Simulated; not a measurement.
BaH2: a run for the field gradients

```yaml
crystal:
  lattice:
    - [6.792, 0.0, 0.0]
    - [0.0, 4.168, 0.0]
    - [0.0, 0.0, 7.858]
  atoms:
    - { symbol: Ba, position: [0.260588678, 0.25, 0.8881797893] }
    - { symbol: Ba, position: [0.239411322, 0.75, 0.3881797893] }
    - { symbol: Ba, position: [0.760588678, 0.25, 0.6118202107] }
    - { symbol: Ba, position: [0.739411322, 0.75, 0.1118202107] }
    - { symbol: H, position: [0.0279445763, 0.25, 0.181189245] }
    - { symbol: H, position: [0.4720554237, 0.75, 0.681189245] }
    - { symbol: H, position: [0.5279445763, 0.25, 0.318810755] }
    - { symbol: H, position: [0.9720554237, 0.75, 0.818810755] }
    - { symbol: H, position: [0.6459475866, 0.25, 0.9281733461] }
    - { symbol: H, position: [0.8540524134, 0.75, 0.4281733461] }
    - { symbol: H, position: [0.1459475866, 0.25, 0.5718266539] }
    - { symbol: H, position: [0.3540524134, 0.75, 0.0718266539] }
kpoints:
  mp_grid: { grid: [4, 7, 4] }
scf:
  occupations: { method: fermi_dirac, width: 0.02 }
  max_iter: 60
hamiltonian:
  xc: pbe
  pseudopotentials: { kind: paw }
  hubbard: { sites: [{ species: H, l: f, u_eff: 4.0 }] }
output:
  forces: true
  stress: true
  populations: true
  efg:
    quadrupole_moments_barn: { Ba: 0.236, H: 0.00285783 }
    contact_densities: true
```

```sh
dft run input.yaml --threads 1 --pin off --max-ram 2560MiB --backend cpu --events-out ev --progress --plain --runs-dir out
```

Question: Does this calculation finish, and if not, why?

Answer: The input was rejected before any iteration. The input holds a U on a shell that isn't there. The program says:

```
Error: inconsistent input (hamiltonian.hubbard.sites[].l, hamiltonian.hubbard.sites[].shell): the file of H doesn't list 4f, and it can't be added: PBE doesn't bind the shell 4f of the free atom, whose level lies at +1.14 eV. Type an atom or ion with it (hamiltonian.pseudopotentials.projection_atoms), take another file or name another shell
```

Against a sound input the change was `hamiltonian.hubbard`: not typed → {sites: [{species: H, l: f, u_eff: 4.0}]}; `scf.max_iter`: not typed → 60.

With the sound settings the run converges and gives V_zz (10²¹ V/m²) Ba 5.16 (η 0.81), H5 -0.026 (η 0.38), H9 0.056 (η 0.56); a site carries the number of its first atom in the input. These hold for the positions as typed, which a relaxation reached. Without spin–orbit coupling (the program notes it for Ba) the gradients can shift by some per cent, and by up to a factor of two, as the program warns.
